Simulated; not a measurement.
VO2:

```
V O
1.0
     4.47875    0.00000    0.00000
     0.00000    4.52951    0.00000
     0.00000    0.00000    3.03751
V O
2 4
Direct
  0.50000 0.50000 0.00000
  0.00000 0.00000 0.50000
  0.79027 0.19167 0.00000
  0.20973 0.80833 0.00000
  0.70973 0.69167 0.50000
  0.29027 0.30833 0.50000
```

The cell is a database's computed one.

Base run:

```yaml
Program: an electronic-structure code
Functional: revPBE
Potentials_or_basis: built-in PAW
Cutoff: "420 eV (not typed: the program's choice for these potentials)"
k_mesh: 6 × 6 × 9
Occupations: fermi-dirac, width 0.05 eV
Spin: collinear spin, ferromagnetic start
Starting_moments: "[2.0, 2.0, 0.0, 0.0, 0.0, 0.0] μB"
```

Its results: band gap on the k mesh none (metal or under the smearing width); pressure -4.5 GPa; net moment 2.00 μB per cell; site moments V +0.87; O -0.07 μB; largest force 0.259 eV/Å.

Q: The run is repeated on the same cell with these changes: functional from revPBE to BLYP. What comes out?

A: Band gap on the k mesh none (metal or under the smearing width); pressure -2.2 GPa; net moment 2.00 μB per cell; site moments V +0.85; O -0.05 μB; largest force 0.234 eV/Å.

Caveats: semilocal functionals often make such compounds metallic where correlation or magnetic order opens a gap, which also shifts bond lengths; the PAW data sets come from PBE, with cores solved anew for the run's functional, which leaves a small shift of forces and pressure.

Wall times with 6 atoms in the input: revPBE band structure, 56 s; BLYP band structure, 57 s. They ran on 2 threads of Arm Neoverse N1. Launch command: `dft run input.yaml --threads 2 --pin off --max-ram 5632MiB --backend cpu --events-out ev --progress --plain --runs-dir out`. The times give a sense of scale, and aren't a controlled comparison. The hosts were shared, and the program was a development build.
